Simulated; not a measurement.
# CdAu under pressure: fit and missing row

CdAu, Pm-3m, a = 3.317 Å. The structure is a COD entry; whether it is the stable form wasn't checked. The program: PBEsol, PAW, 420 eV, Γ-centred 12×12×12 mesh on 2 atoms, Gaussian smearing 0.10 eV; no spin polarisation. Cell and atoms are relaxed at each pressure, and no other structure is tried, so the rows at high pressure may lie past a change of phase.

```
V (Å³/atom) P (GPa)
     14.990    39.98
          ?    19.98
     17.022    10.00
     17.570     5.00
     17.962     1.99
     18.255     0.01
     18.589    -2.00
```

Take V0 = 18.255 Å³/atom, count pressures from its P0 = 0.01 GPa, fit the third-order Birch–Murnaghan form to the other rows, and predict the missing volume.

With the Eulerian strain f = ½[(V0/V)^(2/3) − 1] and y = (P − P0)/[3f(1 + 2f)^(5/2)], the form is the line y = B0 + 1.5 B0 (B0′ − 4) f. Rows (f, y): 0.07020, 136.7; 0.02386, 124.2; 0.01291, 120.9; 0.00542, 118.5; -0.00601, 114.9. Means f = 0.02128, y = 123.04; Σ(Δf)² = 0.003466, ΣΔfΔy = 0.9833; the slope is their ratio. y = 117.0 + 283.7 f GPa, so B0 = 117.0 GPa and B0′ = 4 + 2 × (283.7)/(3 × 117.0) = 5.62. P = 19.98 GPa is met at f = 0.04216 (y = 128.96), so V = V0 (1 + 2f)^(−3/2) = 16.168 Å³/atom. The run gave 16.173 Å³/atom, so the fit is 0.005 Å³/atom too low, a small miss on the scale of the series.

The mesh isn't the same in all rows (12×12×12, 14×14×14). Spin–orbit coupling is left out, which can shift energies with elements as heavy as these.

Cost: 7 of the runs behind this (inputs of 2 atoms) took 14 to 20 s of wall time each (median 15 s), on one thread of Arm Neoverse V1. Among them: PBEsol cell relaxation, 20 s. Launch command: `dft run input.yaml --threads 1 --pin off --max-ram 2560MiB --backend cpu --events-out ev --progress --plain --runs-dir out`. The hosts were shared, and the program was a development build.
